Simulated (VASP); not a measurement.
# Compounds in the zincblende structure: ion-clamped dielectric tensor

PBEsol, ion-clamped dielectric tensor and Born charges, VASP 6.6.1. Geometry: relaxed with this functional. Cutoff, mesh and other numerical settings are chosen for each system.

| System | Ion-clamped dielectric constant, mean | Refractive index at zero frequency, mean |
|---|---|---|
| BN | 4.63 | 2.15 |
| SiC | 7.07 | 2.66 |
| GaP | 10.61 | 3.26 |
| BAs | 9.88 | 3.14 |
| GaAs | 18.90 | 4.35 |
| CdTe | 9.25 | 3.04 |

Limits: the cell was relaxed beforehand at a higher cutoff and on a dense mesh; whether these settings would do for relaxing it wasn't tried; noted for GaAs, CdTe: this functional's small gap, on a mesh that holds the zone centre, inflates the dielectric response, so the values lie over the material's own; spin-orbit coupling is left out, which matters most with heavy elements.

## Input for BAs

INCAR:
```
ALGO = Normal
EDIFF = 1E-8
ENCUT = 510
GGA = PS
ISMEAR = 0
KPAR = 2
LASPH = T
LCHARG = F
LEPSILON = T
LREAL = F
LWAVE = F
NELM = 120
PREC = Accurate
SIGMA = 0.02
```

KPOINTS:
```
Automatic mesh
0
Gamma
  14 14 14
  0 0 0
```

POSCAR:
```
BAs
1.0
    0.0000000000      2.3888096082      2.3888096082
    2.3888096082      0.0000000000      2.3888096082
    2.3888096082      2.3888096082      0.0000000000
As B
1 1
Direct
    0.7500000000      0.7500000000      0.7500000000
    0.0000000000      0.0000000000      0.0000000000
```

Commands:
```
cat potpaw_PBE.64/As/POTCAR potpaw_PBE.64/B/POTCAR > POTCAR
mpirun -np 2 vasp_std > vasp.out
```

Cost: 6 timed runs behind this (inputs of 2 atoms) took 73 s to 11 min of wall time each (median 5.7 min), on 2 MPI ranks of various Intel Xeon processors. The hosts were shared with other jobs.
